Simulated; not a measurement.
# EuSi (Cmcm) under compression and expansion

The reference geometry is a structure from the Materials Project; nothing is relaxed.

Common settings: PBE, 7×7×7 k mesh, Fermi–Dirac smearing of 0.05 eV. PAW means the program on its default frozen-core files; LAPW is all-electron LAPW. Site moments are integrated in spheres about the atoms, whose radii differ between the methods.

The reference run was typed so:

```yaml
crystal:
  lattice:
    - [2.3018191081, -5.5467029939, 0.0]
    - [2.3018191081, 5.5467029939, 0.0]
    - [0.0, 0.0, 3.94654927]
  atoms:
    - { symbol: Eu, position: [0.14181147, 0.85818853, 0.75], spin: 7.0 }
    - { symbol: Eu, position: [0.85818853, 0.14181147, 0.25], spin: 7.0 }
    - { symbol: Si, position: [0.43492788, 0.56507212, 0.75] }
    - { symbol: Si, position: [0.56507212, 0.43492788, 0.25] }
magnetization:
  spin_polarized: true
kpoints:
  mp_grid: { grid: [7, 7, 7] }
scf:
  occupations: { method: fermi_dirac, width: 0.05 }
hamiltonian:
  xc: pbe
  pseudopotentials: { kind: paw }
output:
  forces: true
  stress: true
  eigenvalues: true
  populations: true
  write_density: true
  write_potential: true
  elf: true
  volumetric_format: npy
```

Command: `dft run input.yaml --threads 2 --pin off --max-ram 6144MiB --backend cpu --events-out ev --progress --plain --runs-dir out`

The input for «volume scaled by 0.7» by LAPW differs from it in these lines, output keys apart:

```diff
-    - [2.3018191081, -5.5467029939, 0.0]
-    - [2.3018191081, 5.5467029939, 0.0]
-    - [0.0, 0.0, 3.94654927]
+    - [2.0437943974, -4.9249397848, 0.0]
+    - [2.0437943974, 4.9249397848, 0.0]
+    - [0.0, 0.0, 3.5041568899]
-  pseudopotentials: { kind: paw }
+  pseudopotentials: { kind: all_electron, lapw: { basis_error: 0.001 } }
```

The cell shown is scaled evenly to other volumes, and every spin-polarised run starts from the same moments.

The search for lower states is left at its default.

Question: Over V/V₀ from 0.7 to 1.2, do the moments collapse, and if so where?

Answer: The moments survive down to the smallest volume, V/V₀ = 0.7 at 38 GPa, where the largest is 6.54 μB.
| V/V₀ | Å³/atom | M PAW (μB/cell) | M LAPW (μB/cell) | largest site moment, PAW (μB) | P PAW (GPa) | P LAPW (GPa) | F − F(unpolarised), PAW (meV/atom) |
| --- | --- | --- | --- | --- | --- | --- | --- |
| 0.7 | 17.64 | 14.01 | 14.01 | 6.54 | 38.2 | 38.3 | -3073 |
| 0.76 | 19.15 | 14.07 | – | 6.60 | 24.8 | – | -3182 |
| 0.82 | 20.66 | 14.12 | 14.13 | 6.65 | 15.0 | 15.1 | -3271 |
| 0.88 | 22.17 | 14.18 | – | 6.69 | 7.9 | – | -3345 |
| 0.94 | 23.68 | 14.21 | – | 6.73 | 2.8 | – | -3405 |
| 1 | 25.19 | 14.23 | 14.23 | 6.76 | -0.9 | -0.8 | -3457 |
| 1.06 | 26.71 | 14.25 | 14.25 | 6.79 | -3.6 | -3.5 | -3500 |
| 1.12 | 28.22 | 14.26 | – | 6.82 | -5.5 | – | -3537 |
| 1.2 | 30.23 | 14.27 | – | 6.86 | -7.2 | – | -3576 |

Question: Fit a third-order Birch–Murnaghan equation to the PAW pressures of the magnetic runs between 0.85 and 1.11 V₀. What are the zero-pressure volume and bulk modulus?

Answer: V = 24.77 Å³/atom (0.983 V₀), B = 56 GPa, B′ = 4.3, with a worst miss of 0.01 GPa. Cell shape and inner coordinates are held, so these aren't the relaxed crystal's values unless symmetry fixes them.

Without U a semilocal functional puts the f levels too near the Fermi level, which can change moments and the order of magnetic states; site and cell moments are spin moments.  Spin–orbit coupling is left out although heavy atoms are present. With open f shells a run can end in a state that isn't the lowest. The magnetic state is the one that this cell and start allow. It needn't be the compound's measured order, which may need a larger cell or be absent.

Time and hardware: 22 timed runs behind this (inputs of 4 atoms) took 6 to 80 s of wall time each (median 15 s), on 2 threads of Arm Neoverse V2 or Intel Xeon Platinum 8488C (Sapphire Rapids). The hosts were shared with other jobs. The program was a development build.
